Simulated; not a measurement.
# B2W (P6/mmm): notebook

Runs on B2W. Level: LDA+U. Tasks: projected density of states.

Program: an electronic-structure code. These are calculated values, not measurements. Logs are shortened: lines on timing, memory, paths and dates and some standing lists are left out, and cuts for length are marked.

## (1) The structure

Symmetry: P6/mmm, No. 191, hexagonal system. The conventional cell has a = 3.020 Å, b = 3.020 Å, c = 3.050 Å, α = 90.00°, β = 90.00°, γ = 120.00°. Around W (site symmetry 6/mmm) lie 12 B at 2.32 Å. B (site symmetry -6m2) has 3 B at 1.74 Å as nearest neighbours.

## (2) Projected density of states, LDA+U

input.yaml reads:

```yaml
crystal:
  lattice:
    - [3.02, 0.0, 0.0]
    - [-1.51, 2.6153967194, 0.0]
    - [0.0, 0.0, 3.05]
  atoms:
    - { symbol: W, position: [0.0, 0.0, 0.0] }
    - { symbol: B, position: [0.6666666667, 0.3333333333, 0.5] }
    - { symbol: B, position: [0.3333333333, 0.6666666667, 0.5] }
hamiltonian:
  xc: lda
  pseudopotentials: { kind: paw }
  hubbard: { sites: [{ species: W, l: d, u_eff: 5.0 }] }
kpoints:
  mp_grid: { grid: [10, 10, 9] }
scf:
  occupations: { method: fermi_dirac, width: 0.05 }
  n_extra_bands: 7
output:
  forces: true
  stress: true
  eigenvalues: true
  dos: { projected: true, de: 0.05, nscf_kmesh: { grid: [15, 15, 14] } }
  write_density: true
  write_potential: true
  elf: true
  volumetric_format: npy
```

Potentials or basis: built-in PAW.

Started as:

```console
$ dft run input.yaml --threads 2 --pin off --max-ram 5632MiB --backend cpu --events-out ev --progress --plain --runs-dir out
```

Log:

```text
Warning: RAYON_NUM_THREADS=2 ignored (pool sized by the plan → 2); use --threads N
W: projections on atomic orbitals take those of the free atom [Kr 4d10 4f14] 5s2 5p6 5d4 6s2, of charge +0.00 (hamiltonian.pseudopotentials.projection_atoms); the dataset's partial waves leave at most 6.5e-5 of an orbital's norm unspanned inside its sphere
B: projections on atomic orbitals take those of the free atom [He] 2s2 2p1, of charge +0.00 (hamiltonian.pseudopotentials.projection_atoms); the dataset's partial waves leave at most 3.0e-9 of an orbital's norm unspanned inside its sphere
scf.n_extra_bands = 7 over 10 filled bands (N_el = 20.0): the run solves 17 bands
Engine: dft, aarch64-unknown-linux-gnu
Pseudopotentials: kind: paw
Pseudopotential: W, paw, valence charge 14, recommended cutoff 420 eV (normal), W.paw
Pseudopotential: B, paw, valence charge 3, recommended cutoff 420 eV (normal), B.paw
Functional definition: SPW92
  exchange = slater_x
  correlation = pw_c
Crystal: 3 atoms, lattice volume = 24.090 Å³
Basis set: ecut = 420 eV, 467 PW (Γ)
Bands: 17, of which v1, the nominal top of the filled ones, is band 10 counted from 1 (9 counted from 0)
Symmetry: 24 space group operations
Space group: P6/mmm (ITA 191), of the structure as read, at distance tolerance 2.9e-5 Å
k-points: 70 of 900
Non-local potential: W, projectors of the file, l = 0: 3, l = 1: 2, l = 2: 2, l = 3: 1
Non-local potential: B, projectors of the file, l = 0: 2, l = 1: 2, l = 2: 1
PAW form: soft (Blöchl's): semilocal exchange-correlation on the pseudo side does not see the compensation charge
PAW frozen core: W, regenerated for the run's functional, and the local potential with it (the file was generated under x = pbe(κ = 0.804, μ = 0.2195149727645171), c = pbe(β = 0.06672455060314922))
PAW frozen core: B, regenerated for the run's functional, and the local potential with it (the file was generated under x = pbe(κ = 0.804, μ = 0.2195149727645171), c = pbe(β = 0.06672455060314922))
PAW one-centre angular grid: W, 590 points (default); XC on 64 Gauss nodes
PAW one-centre angular grid: B, 110 points (default); XC on 64 Gauss nodes
Initial density: superposition of atomic densities (chi_scale 0.1, normalization cell, long waves kept (reshape's long-wave potential 0.00 eV rms))
Initial wavefunctions: pseudopotential atomic-orbital guess
Functional: x = slater, c = lda
SCF iter   1: F=—  HF=-10425.495194 eV  |F-HF|=—  |Δ(HF+E_count)|=         —  Δρ=1.38e-1  dr2=8.07e0  ethr=3.10e-3  ⟨swp⟩=5.7  Hψ=5737  notcnv=0  defer=18
preconditioner: auto → none  [metal: Δε(μ)=0.068 eV  Ē_g=13.330 eV  σ=0.050 eV  W_gap=0.33  n_scr=8 (ndim 8)  ℏωp=26.2 eV  f_vac=0.000  D(μ)=0.74/eV (n_scr^D=2)  sad-step TF]
SCF iter   2: F=—  HF=-10423.441410 eV  |F-HF|=—  |Δ(HF+E_count)|=    2.05e0  Δρ=5.03e-2  dr2=1.03e0  ethr=3.10e-3  ⟨swp⟩=3.2  Hψ=2682  notcnv=0  defer=106
SCF iter   3: F=—  HF=-10423.368064 eV  |F-HF|=—  |Δ(HF+E_count)|=   7.33e-2  Δρ=1.38e-2  dr2=6.50e-2  ethr=3.10e-3  ⟨swp⟩=2.3  Hψ=1974  notcnv=0  defer=103
SCF iter   4: F=—  HF=-10423.398809 eV  |F-HF|=—  |Δ(HF+E_count)|=   3.07e-2  Δρ=3.82e-3  dr2=3.66e-3  ethr=3.25e-4  ⟨swp⟩=2.5  Hψ=2208  notcnv=0  defer=97
SCF iter   5: F=—  HF=-10423.399050 eV  |F-HF|=—  |Δ(HF+E_count)|=   2.42e-4  Δρ=8.20e-4  dr2=8.73e-5  ethr=1.83e-5  ⟨swp⟩=2.1  Hψ=1623  notcnv=0  defer=97
SCF iter   6: F=—  HF=-10423.399063 eV  |F-HF|=—  |Δ(HF+E_count)|=   1.24e-5  Δρ=1.56e-4  dr2=4.01e-6  ethr=4.36e-7  ⟨swp⟩=2.6  Hψ=1660  notcnv=0  defer=97
SCF iter   7: F=—  HF=-10423.399067 eV  |F-HF|=—  |Δ(HF+E_count)|=   4.46e-6  Δρ=5.64e-5  dr2=4.29e-7  ethr=2.00e-8  ⟨swp⟩=2.0  Hψ=1726  notcnv=0  defer=97
SCF iter   8: F=—  HF=-10423.399068 eV  |F-HF|=—  |Δ(HF+E_count)|=   1.20e-6  Δρ=3.24e-5  dr2=2.83e-7  ethr=5.00e-10  ⟨swp⟩=14.1  Hψ=8471  notcnv=0
SCF iter   9: F=-10423.399068 eV  HF=-10423.399068 eV  |F-HF|=3.69e-10  |Δ(HF+E_count)|=   5.02e-8  Δρ=2.04e-6  dr2=6.41e-10  ethr=5.00e-10  ⟨swp⟩=6.2  Hψ=6488  notcnv=0
SCF 1 converged in 9 iterations: F = -10423.399068 eV  dr2 = 6.41e-10
NSCF: frozen V_eff on 216 k-points
SCF converged after 9 iterations
Free energy (F): -10423.399068 eV
Harris-Foulkes:  -10423.399068 eV  (|F-HF|=3.69e-10)
Internal energy: -10423.389793 eV  (E = F + TS)
E sigma→0 (E₀):  -10423.394431 eV
Entropy (-TS):   -0.009276 eV (-3.092 meV/atom)
Fermi energy:    22.574497 eV
--- Per-component energies (eV) ---
  E_band       = -21.376833
  E_kinetic    = 567.094723
  E_local      = -636.904007  (includes V_loc(G=0)·N_el)
  E_nonlocal   = 30.035998
  E_hartree    = 239.789994
  E_xc         = -335.238297
  E_vxc        = -323.079859  (∫ρ·V_xc dr)
  E_hubbard    = 6.248291  (on-site DFT+U / exact-exchange correction)
  E_vhub       = -0.035808  (the Hubbard potential's part of the band-sum identity)
  E_paw        = -8456.082908  (= ΣΔE_a)
  E_vpaw       = -138.067968  (= ΣTr[D̂ρ^β])
  E_aug_tail   = -0.000071  (compensation charges beyond the density's cutoff)
  E_ewald      = -1838.708337
  E_core_change = 0.374822  (= ΣΔE_core)
  E_smearing   = -0.009276  (= −TS)
  E_closure    = 0.000000  (closes the sum)
  Σ components = -10423.399068   (vs F -10423.399068, Δ=0.00e0)
--- Forces (eV/Å), atoms counted from 1 ---
  atom   1  W      0.00000000    -0.00000000     0.00000000
  atom   2  B     -0.00000000     0.00000000     0.00000000
  atom   3  B      0.00000000    -0.00000000    -0.00000000
  max |Σ_I F_I| component: 7.40e-17 eV/Å
--- Stress (GPa, compression-positive) ---
       16.881378      -0.000000      -0.000000
       -0.000000      16.881378      -0.000000
       -0.000000      -0.000000      32.998797
  P = ⅓ Tr σ = 22.2539 GPa (222.539 kbar)
--- Band table (eV; the first three rows and the last of 70) ---
  k-point 0: bands = ["-52.4975", "-16.8796", "-16.5902", "-16.5902", "5.9544", "16.2694", "16.2694", "16.4127", "18.8761", "22.9634", "22.9634", "25.8627", "25.8627", "26.0772", "26.0772", "26.4372", "30.1075"]
  k-point 1: bands = ["-52.4955", "-16.9319", "-16.5855", "-16.5855", "6.2116", "15.8294", "16.4455", "16.4455", "19.3286", "21.9523", "21.9523", "25.2660", "25.2660", "26.3656", "27.4728", "27.4728", "30.1558"]
  k-point 2: bands = ["-52.4903", "-17.0624", "-16.5737", "-16.5737", "6.9402", "14.5180", "16.9698", "16.9698", "20.4155", "20.5401", "20.5401", "23.8373", "23.8373", "26.1939", "29.9976", "29.9976", "30.2672"]
  k-point 69: bands = ["-52.4399", "-17.1614", "-17.0084", "-16.8973", "10.4067", "11.3358", "15.0379", "16.2750", "16.4266", "24.3144", "26.3048", "26.4995", "26.9857", "28.1842", "28.2948", "31.3092", "32.0164"]
Occupation matrices written to <dir>
```

Run time: 4.3 s. Hardware: 2 threads of Arm Neoverse V2, shared host; peak memory 0.36 GiB.

Results:

- Free energy: -10423.3991 eV
- Pressure: 22.3 GPa
- Band gap on the k mesh: none (metal or under the smearing width)
- Density of states at the Fermi level: 1.12 states/eV per cell

Stress tensor (GPa, compression positive):
```
16.88  0.00  0.00
 0.00 16.88  0.00
 0.00  0.00 33.00
```

Levels at points of the mesh, in eV from the Fermi level:
```
            k point  band 8  band 9  band 10  band 11  band 12  band 13
 (0.00, 0.00, 0.00)   -6.16   -3.70     0.39     0.39     3.29     3.29
(0.00, -0.50, 0.00)   -6.40   -5.49    -0.62     1.36     1.50     2.27
```

States per cell in windows of 0.5 eV (zero at the Fermi level; states under -8 eV left out):
| from (eV) | total | W 5d | B 2p | B 2s | W 6s | W 5p |
| --- | --- | --- | --- | --- | --- | --- |
| -8.0 | 0.60 | 0.18 | 0.37 | 0.03 | 0.01 | 0.01 |
| -7.5 | 0.56 | 0.19 | 0.33 | 0.02 | 0.01 | 0.01 |
| -7.0 | 0.67 | 0.25 | 0.38 | 0.02 | 0.01 | 0.01 |
| -6.5 | 1.24 | 0.57 | 0.61 | 0.01 | 0.01 | 0.02 |
| -6.0 | 1.02 | 0.47 | 0.51 | 0.01 | 0.00 | 0.02 |
| -5.5 | 0.54 | 0.28 | 0.25 | 0.00 | 0.00 | 0.01 |
| -5.0 | 0.36 | 0.23 | 0.12 | 0.00 | 0.00 | 0.00 |
| -4.5 | 0.28 | 0.19 | 0.09 | 0.00 | 0.00 | 0.00 |
| -4.0 | 0.16 | 0.11 | 0.04 | 0.00 | 0.00 | 0.00 |
| -3.5 | 0.07 | 0.06 | 0.02 | 0.00 | 0.00 | 0.00 |
| -3.0 | 0.17 | 0.13 | 0.03 | 0.00 | 0.00 | 0.00 |
| -2.5 | 0.25 | 0.19 | 0.05 | 0.00 | 0.00 | 0.00 |
| -2.0 | 0.28 | 0.21 | 0.06 | 0.00 | 0.00 | 0.00 |
| -1.5 | 0.32 | 0.24 | 0.07 | 0.00 | 0.00 | 0.00 |
| -1.0 | 0.45 | 0.32 | 0.11 | 0.01 | 0.00 | 0.00 |
| -0.5 | 0.55 | 0.36 | 0.15 | 0.02 | 0.00 | 0.00 |
| 0.0 | 0.59 | 0.39 | 0.16 | 0.02 | 0.01 | 0.00 |
| 0.5 | 0.63 | 0.44 | 0.14 | 0.03 | 0.00 | 0.00 |
| 1.0 | 0.77 | 0.57 | 0.15 | 0.03 | 0.01 | 0.00 |
| 1.5 | 0.95 | 0.72 | 0.18 | 0.03 | 0.01 | 0.00 |
| 2.0 | 0.64 | 0.40 | 0.20 | 0.03 | 0.00 | 0.00 |
| 2.5 | 0.57 | 0.31 | 0.18 | 0.06 | 0.01 | 0.00 |
| 3.0 | 0.63 | 0.29 | 0.17 | 0.11 | 0.04 | 0.00 |
| 3.5 | 0.45 | 0.17 | 0.14 | 0.07 | 0.05 | 0.00 |
| 4.0 | 0.40 | 0.14 | 0.13 | 0.06 | 0.05 | 0.00 |
| 4.5 | 0.46 | 0.12 | 0.18 | 0.06 | 0.06 | 0.00 |
| 5.0 | 0.53 | 0.14 | 0.25 | 0.08 | 0.04 | 0.00 |
| 5.5 | 0.67 | 0.20 | 0.27 | 0.11 | 0.05 | 0.00 |
| 6.0 | 0.67 | 0.17 | 0.24 | 0.12 | 0.05 | 0.00 |
| 6.5 | 0.55 | 0.11 | 0.21 | 0.10 | 0.06 | 0.00 |
| 7.0 | 0.54 | 0.09 | 0.21 | 0.11 | 0.06 | 0.00 |
| 7.5 | 0.63 | 0.09 | 0.22 | 0.17 | 0.06 | 0.00 |

Eigenvalues of the final occupation matrices:
```csv
site,spin,trace,eigenvalues
site 1,1,2.51,0.49 0.49 0.50 0.51 0.51
```

Caveat: U without spin polarisation on a metal has little footing; the PAW data sets come from PBE, with cores solved anew for the run's functional, which leaves a small shift of forces and pressure; the U is typed as a test and isn't derived for this compound; the density of states is complete only up to the lowest level of the last band computed. Spin-orbit coupling is left out, which matters for the levels of W.

## (3) Projected density of states, LDA+U

Changes to input.yaml since step 2:

```diff
@@ -12,3 +12,3 @@
   pseudopotentials: { kind: paw }
-  hubbard: { sites: [{ species: W, l: d, u_eff: 5.0 }] }
+  hubbard: { sites: [{ species: W, l: d, u_eff: 6.0 }] }
 kpoints:
@@ -23,5 +23 @@
   dos: { projected: true, de: 0.05, nscf_kmesh: { grid: [15, 15, 14] } }
-  write_density: true
-  write_potential: true
-  elf: true
-  volumetric_format: npy
```

Potentials or basis: built-in PAW.

Started as:

```console
$ dft run input.yaml --threads 2 --pin off --max-ram 5632MiB --backend cpu --events-out ev --progress --plain --runs-dir out
```

It took 4.1 s on 2 threads of Arm Neoverse V2, shared host; peak memory 0.32 GiB.

Results (log left out):

- Free energy: -10422.1495 eV
- Pressure: 22.2 GPa
- Band gap on the k mesh: none (metal or under the smearing width)
- Density of states at the Fermi level: 1.13 states/eV per cell

Stress tensor (GPa, compression positive):
```
16.82  0.00  0.00
 0.00 16.82  0.00
 0.00  0.00 33.11
```

Levels at points of the mesh, in eV from the Fermi level:
```csv
k point,band 8,band 9,band 10,band 11,band 12,band 13
"(0.00, 0.00, 0.00)",-6.15,-3.70,0.40,0.40,3.28,3.28
"(0.00, -0.50, 0.00)",-6.40,-5.49,-0.61,1.35,1.50,2.27
```

States per cell in windows of 0.5 eV (zero at the Fermi level; states under -8 eV left out):
```
from (eV)  total  W 5d  B 2p  B 2s  W 6s  W 5p
     -8.0   0.60  0.18  0.37  0.03  0.01  0.01
     -7.5   0.56  0.19  0.33  0.02  0.01  0.01
     -7.0   0.67  0.25  0.38  0.02  0.01  0.01
     -6.5   1.23  0.57  0.61  0.01  0.01  0.02
     -6.0   1.03  0.47  0.51  0.01  0.00  0.02
     -5.5   0.54  0.28  0.25  0.00  0.00  0.01
     -5.0   0.35  0.23  0.12  0.00  0.00  0.00
     -4.5   0.28  0.19  0.09  0.00  0.00  0.00
     -4.0   0.16  0.11  0.04  0.00  0.00  0.00
     -3.5   0.07  0.06  0.02  0.00  0.00  0.00
     -3.0   0.17  0.13  0.03  0.00  0.00  0.00
     -2.5   0.25  0.19  0.05  0.00  0.00  0.00
     -2.0   0.28  0.21  0.06  0.00  0.00  0.00
     -1.5   0.32  0.24  0.07  0.00  0.00  0.00
     -1.0   0.45  0.32  0.11  0.01  0.00  0.00
     -0.5   0.55  0.36  0.15  0.02  0.00  0.00
      0.0   0.59  0.39  0.16  0.02  0.01  0.00
      0.5   0.63  0.44  0.14  0.03  0.00  0.00
      1.0   0.77  0.57  0.15  0.03  0.01  0.00
      1.5   0.94  0.71  0.18  0.03  0.01  0.00
      2.0   0.64  0.40  0.19  0.03  0.00  0.00
      2.5   0.57  0.31  0.18  0.06  0.01  0.00
      3.0   0.63  0.29  0.17  0.11  0.04  0.00
      3.5   0.45  0.17  0.14  0.07  0.05  0.00
      4.0   0.40  0.14  0.13  0.06  0.05  0.00
      4.5   0.46  0.12  0.18  0.06  0.06  0.00
      5.0   0.53  0.14  0.25  0.08  0.04  0.00
      5.5   0.67  0.20  0.27  0.11  0.05  0.00
      6.0   0.67  0.17  0.24  0.12  0.05  0.00
      6.5   0.55  0.11  0.21  0.10  0.06  0.00
      7.0   0.54  0.09  0.21  0.11  0.06  0.00
      7.5   0.63  0.09  0.22  0.17  0.06  0.00
```

Eigenvalues of the final occupation matrices:
```csv
site,spin,trace,eigenvalues
site 1,1,2.51,0.49 0.49 0.49 0.51 0.51
```

Caveat: U without spin polarisation on a metal has little footing; the PAW data sets come from PBE, with cores solved anew for the run's functional, which leaves a small shift of forces and pressure; the U is typed as a test and isn't derived for this compound; the density of states is complete only up to the lowest level of the last band computed.

[end of part 1 of 2]
